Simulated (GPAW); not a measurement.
# CoPd (R-3m) in GPAW: equation of state with r2SCAN

Aim: the equation of state of CoPd with r2SCAN.

Program: GPAW 26.7.0. These are calculated values, not measurements. Logs are shortened: lines on timing, memory, paths and dates and some standing lists are left out, and cuts for length are marked. The log counts tension as positive stress, the text compression.

## (1) The crystal as given

It takes space group R-3m (No. 166, trigonal). Conventional cell: a = 2.692 Å, b = 2.692 Å, c = 12.882 Å, α = 90.00°, β = 90.00°, γ = 120.00°. Pd (site symmetry -3m) has 6 Co at 2.65 Å and 6 Pd at 2.69 Å as nearest neighbours. Around Co (site symmetry -3m) lie 6 Pd at 2.65 Å and 6 Co at 2.69 Å.

The cell comes from a database or a generator and needn't be the stable form of this composition.

## (2) Equation of state, r2SCAN, collinear spin, ferromagnetic start

run.py

```python
from ase import Atoms
from ase.eos import EquationOfState
from ase.io import Trajectory
from ase.units import GPa
from ase.parallel import parprint
from gpaw import GPAW, PW

atoms = Atoms(['Pd', 'Co'],
              cell=[[1.3459330638, 0.7770748167, 4.2939193827],
                    [-1.3459330638, 0.7770748167, 4.2939193827],
                    [0.0, -1.5541496334, 4.2939193827]],
              scaled_positions=[[0.5, 0.5, 0.5],
                                [0.0, 0.0, 0.0]],
              pbc=True)
atoms.set_initial_magnetic_moments([0.0, 2.0])

traj = Trajectory('eos.traj', 'w')
volumes, energies = [], []
for x in [0.94, 0.96, 0.98, 1.0, 1.02, 1.04, 1.06]:
    a = atoms.copy()
    a.set_cell(atoms.cell * x**(1 / 3), scale_atoms=True)
    calc = GPAW(mode=PW(600),
                xc='MGGA_X_R2SCAN+MGGA_C_R2SCAN',
                kpts={'size': (8, 8, 8), 'gamma': True},
                occupations={'name': 'fermi-dirac', 'width': 0.05},
                nbands=25,
                convergence={'density': 1e-05, 'energy': 1e-05},
                maxiter=150,
                txt=f'eos-{x:.2f}.txt')
    a.calc = calc
    energies.append(a.get_potential_energy(force_consistent=True))
    volumes.append(a.get_volume())
    p = -a.get_stress()[:3].mean() / GPa
    calc.write(f'eos-{x:.2f}.gpw')
    traj.write(a)
    parprint(f'{x:.2f} {volumes[-1]:10.4f} A^3 {energies[-1]:14.6f} eV {p:9.3f} GPa', flush=True)

v0, e0, B = EquationOfState(volumes, energies, eos='birchmurnaghan').fit()
parprint(f'V0 = {v0:.4f} A^3, E0 = {e0:.6f} eV, B0 = {B / GPa:.2f} GPa')
```

Potentials or basis: GPAW PAW data sets (gpaw-data 1.2.1), pw.

Started as:

```bash
> OMP_NUM_THREADS=1 mpirun -n 4 gpaw python run.py
```

Output:

```text
__  _  _
 | _ |_)|_||  |
 |__||  | ||/\| - 26.7.0

Input parameters:
  mode=PW(ecut=600.0),
  convergence={'density': 1e-05, 'energy': 1e-05},
  kpts=MonkhorstPack(size=(8, 8, 8), gamma=True),
  maxiter=150,
  nbands=25,
  occupations=Occupations(name='fermi-dirac', width=0.05),
  xc=XC(name='MGGA_X_R2SCAN+MGGA_C_R2SCAN')

Diagonalizing LCAO Hamiltonian
Converting LCAO to pw mode

       Pd

       Co

Atoms  # Å, Bohr magnetons
|   | symbol |         x |        y |        z |    initial magnetic moments |
|---|--------|-----------|----------|----------|-----------------------------|
| 0 |     Pd | -0.000000 | 0.000000 | 6.309396 | ( 0.0000,  0.0000,  0.0000) |
| 1 |     Co |  0.000000 | 0.000000 | 0.000000 | ( 0.0000,  0.0000,  2.0000) |

Unit cell  # Å
| periodic |         x |         y |        z |  lengths |    angles |
|----------|-----------|-----------|----------|----------|-----------|
|      yes |  1.318457 |  0.761212 | 4.206264 | 4.473302 | 34.283798 |
|      yes | -1.318457 |  0.761212 | 4.206264 | 4.473302 | 34.283798 |
|      yes |  0.000000 | -1.522423 | 4.206264 | 4.473302 | 34.283798 |

Number of symmetries: 12
Symmetry operations  # r_c * U_cc + t_c -> r_c
|    | kind |            matrix            |
|----|------|------------------------------|
|  0 |  E   |  1, 0, 0,  0, 1, 0,  0, 0, 1 |
|  1 |  σ   |  1, 0, 0,  0, 0, 1,  0, 1, 0 |
|  2 |  σ   |  0, 1, 0,  1, 0, 0,  0, 0, 1 |
|  3 |  C3  |  0, 1, 0,  0, 0, 1,  1, 0, 0 |
|  4 |  C3  |  0, 0, 1,  1, 0, 0,  0, 1, 0 |
|  5 |  σ   |  0, 0, 1,  0, 1, 0,  1, 0, 0 |
|  6 |  C2  |  0, 0,-1,  0,-1, 0, -1, 0, 0 |
|  7 |  S6  |  0, 0,-1, -1, 0, 0,  0,-1, 0 |
|  8 |  S6  |  0,-1, 0,  0, 0,-1, -1, 0, 0 |
|  9 |  C2  |  0,-1, 0, -1, 0, 0,  0, 0,-1 |
| 10 |  C2  | -1, 0, 0,  0, 0,-1,  0,-1, 0 |
| 11 |  i   | -1, 0, 0,  0,-1, 0,  0, 0,-1 |

BZ-sampling:
  Number of BZ points: 512
  Number of IBZ points: 65

  Monkhorst-Pack size: [8, 8, 8]
  Monkhorst-Pack shift: [0.0625, 0.0625, 0.0625]

K-points  # in reciprocal-cell coordinates
|     |                                coordinates |     weight |
|-----|--------------------------------------------|------------|
|   0 | (  0.00000000,   0.00000000,   0.00000000) | 0.00195312 |
|   1 | (  0.12500000,   0.00000000,  -0.12500000) | 0.01171875 |
|   2 | (  0.12500000,   0.00000000,   0.00000000) | 0.01171875 |
|   3 | (  0.12500000,   0.12500000,  -0.12500000) | 0.01171875 |
|   4 | (  0.12500000,   0.12500000,   0.00000000) | 0.01171875 |
|   5 | (  0.12500000,   0.12500000,   0.12500000) | 0.00390625 |
|   6 | (  0.25000000,  -0.12500000,  -0.12500000) | 0.01171875 |
|   7 | (  0.25000000,   0.00000000,  -0.25000000) | 0.01171875 |
|   8 | (  0.25000000,   0.00000000,  -0.12500000) | 0.02343750 |
|   9 | (  0.25000000,   0.00000000,   0.00000000) | 0.01171875 |
| ... |                                            |            |
|  64 | (  0.50000000,   0.50000000,   0.50000000) | 0.00195312 |

Plane wave coefficients: 862
Cutoff: 600.0 eV

Spin-components: 2 (collinear spins)
Bands:           25
Projectors:      12
Spin-degeneracy: 1
Datatype:        complex128

Parallelization:
  kpt:    4
  domain: 1
  band:   1

Density:
  Valence electrons: 25.0
  Components: 2
  Grid points: [27 27 27]
  Charge: 0.0  # |e|

Potential:
  Grid points: [27 27 27]

species:
  Pd:
    name:    Palladium
    Z:       46.0
    valence: 16
    core:    30
    charge:  0.0  # [|e|]
    compensation charges:
      type: gauss
      rc: 0.38  # [Å]
      lmax: 2
    cutoffs:
      filter: 2.38  # [Å]
      core: 2.28  # [Å]
    projectors
    | kind |    occ | energy [eV] | rcut [Å] |
    |------|--------|-------------|----------|
    |   5s |  0.000 |      -3.315 |    1.228 |
    |   4p |  6.000 |     -51.209 |    1.360 |
    |   5p |  0.000 |      -0.314 |    1.360 |
    |   4d | 10.000 |      -4.047 |    1.228 |
    |    s |        |      23.896 |    1.228 |
    |    d |        |      23.165 |    1.228 |

    Using partial waves for Pd as LCAO basis

  Co:
    name:    Cobalt
    Z:       27.0
    valence: 9
    core:    18
    charge:  0.0  # [|e|]
    compensation charges:
      type: gauss
      rc: 0.32  # [Å]
      lmax: 2
    cutoffs:
      filter: 1.87  # [Å]
      core: 2.55  # [Å]
    projectors
    | kind |    occ | energy [eV] | rcut [Å] |
    |------|--------|-------------|----------|
    |   4s |  2.000 |      -5.469 |    1.005 |
    |   4p |  0.000 |      -1.277 |    1.058 |
    |   3d |  7.000 |      -8.205 |    1.005 |
    |    s |        |      21.742 |    1.005 |
    |    p |        |      25.934 |    1.058 |
    |    d |        |      19.007 |    1.005 |

    Using partial waves for Co as LCAO basis

Reference energy: -175130.200624  # eV

eigensolver:
  PPCG
  Converge bands: occupied
  niter=2

density mixing:
  MSR1-Mixer
  Pratt-step length: 0.05
  Maximum mixing coefficient: 0.75
  Old densities: 10
  SVD Regularization: 0.005
  Good broyden scale: 1.0
  Trust region scale: 1.0
  Backstep threshold: 4.0
  History deletion threshold: 6.0
  Fourier metric: weight=20.0, sigma=0.015

occupation numbers:
  Fermi-Dirac:
    width: 0.0500  # eV

poisson solver:
  ecut: 4800.0  # eV

xc functional:
  name: MGGA_X_R2SCAN+MGGA_C_R2SCAN with 2 nearest neighbor stencil

convergence criteria:
- Maximum integral of absolute [dens]ity change: 1e-05 electrons / valence electron
- Maximum [total energy] change in last 3 cyles: 1e-05 eV / valence electron
- Maximum integral of absolute [eigenst]ate change: 4e-08 eV^2 / valence electron
maximum number of iterations: 150

SCF iterations
|iter     | |      energy | eigst |  dens |  magmom |
|---------|-|-------------|-------|-------|---------|
|iter:   1| |  -41.162263 | +0.15 |       |  +2.0019|
|iter:   2| |  -30.883012 | -1.21 | -0.51 |  +1.9284|
|iter:   3| |  -30.465080 | -1.77 | -0.88 |  +1.9176|
|iter:   4| |  -30.378000 | -2.26 | -1.12 |  +1.9650|
|iter:   5| |  -30.332262 | -2.09 | -1.25 |  +2.0748|
|iter:   6| |  -30.366269 | -3.05 | -1.51 |  +2.1482|
|iter:   7| |  -30.403676 | -2.84 | -1.67 |  +2.2639|
|iter:   8| |  -30.415943 | -3.62 | -2.03 |  +2.3144|
|iter:   9| |  -30.417030 | -4.10 | -2.18 |  +2.3274|
|iter:  10| |  -30.416986 | -4.95 | -2.56 |  +2.3266|
|iter:  11| |  -30.417183c| -5.56 | -3.04 |  +2.3312|
|iter:  12| |  -30.417302 | -6.08 | -3.49 |  +2.3340|
|iter:  13| |  -30.417333c| -7.11 | -3.85 |  +2.3335|
|iter:  14| |  -30.417455c| -6.19 | -3.92 |  +2.3327|
|iter:  15| |  -30.417498c| -6.71 | -4.29 |  +2.3328|
|iter:  16| |  -30.417510c| -7.44c| -4.41 |  +2.3329|
|iter:  17| |  -30.417514c| -7.79c| -4.74 |  +2.3330|
|iter:  18| |  -30.417516c| -7.77c| -5.21c|  +2.3331|

Converged in 18 steps
Energy contributions relative to reference atoms: (reference = -175130.200624)

Energy contributions:
  Kinetic:          20.541796
  Coulomb:         -21.263328
  Zero:             -0.262351
  External:          0.000000
  Xc:              -29.426368
  Entropy:          -0.014530
  Spinorbit:         0.000000
  ----------------------------
  Free energy:     -30.424781
  Extrapolated:    -30.417516

dipole moment: (0.000000, -0.000000, -33.924656)  # |e|*Ang

Total magnetic moment: (0.000000, 0.000000, 2.333119)

Local magnetic moments
|        x |        y |        z |
|----------|----------|----------|
| 0.000000 | 0.000000 | 0.320366 |  # Pd   0
| 0.000000 | 0.000000 | 2.140515 |  # Co   1

Fermi level: 10.524
Eigenvalues  # (at kpt = [0.000, 0.000, 0.000])
| band index |      eig [eV] | occ [0-1] |      eig [eV] | occ [0-1] |
|------------|---------------|-----------|---------------|-----------|
|          0 |       -41.834 |     1.000 |       -41.366 |     1.000 |
|        ... |               |           |               |           |
|          5 |         6.514 |     1.000 |         7.142 |     1.000 |
|          6 |         6.514 |     1.000 |         7.142 |     1.000 |
|          7 |         6.824 |     1.000 |         8.484 |     1.000 |
|          8 |         6.824 |     1.000 |         8.486 |     1.000 |
|          9 |         6.963 |     1.000 |         8.774 |     1.000 |
|         10 |         8.021 |     1.000 |        10.275 |     0.993 |
[... 8 lines left out ...]
|         19 |        32.788 |     0.000 |        33.451 |     0.000 |
|         20 |        32.788 |     0.000 |        33.452 |     0.000 |
|        ... |               |           |               |           |
|         24 |        36.949 |     0.000 |        37.430 |     0.000 |

No gap
No difference between direct/indirect transitions

Stress tensor  # eV/Ang^3
|         x |         y |         z |
|-----------|-----------|-----------|
| -0.051877 | -0.000000 | -0.000000 |
|  0.000000 | -0.051877 | -0.000000 |
| -0.000000 | -0.000000 | -0.057488 |

# Writing to eos-0.94.gpw (mode='')
```

Wall time 37 min (4 MPI ranks of Arm Neoverse V1, shared host); peak memory 0.74 GiB.

What came out:

- Equilibrium volume: 13.22 Å³/atom (rough: see the caveat)
- Bulk modulus at fixed shape and positions: 189 GPa (rough)

Energy against volume, from the lowest point:
| volume (Å³/atom) | energy (meV/atom) |
| --- | --- |
| 12.665 | 15.50 |
| 12.934 | 3.97 |
| 13.203 | 0.00 |
| 13.473 | 2.62 |
| 13.742 | 10.93 |
| 14.012 | 24.03 |
| 14.281 | 41.29 |

Caveat: the cell was scaled at fixed shape and fractional positions, which overstates the stiffness of a crystal with free parameters, most of all of layers and chains; the PAW data sets were made with another functional, which shifts forces and pressure a little; the program warned that so skewed a cell can give wrong results.
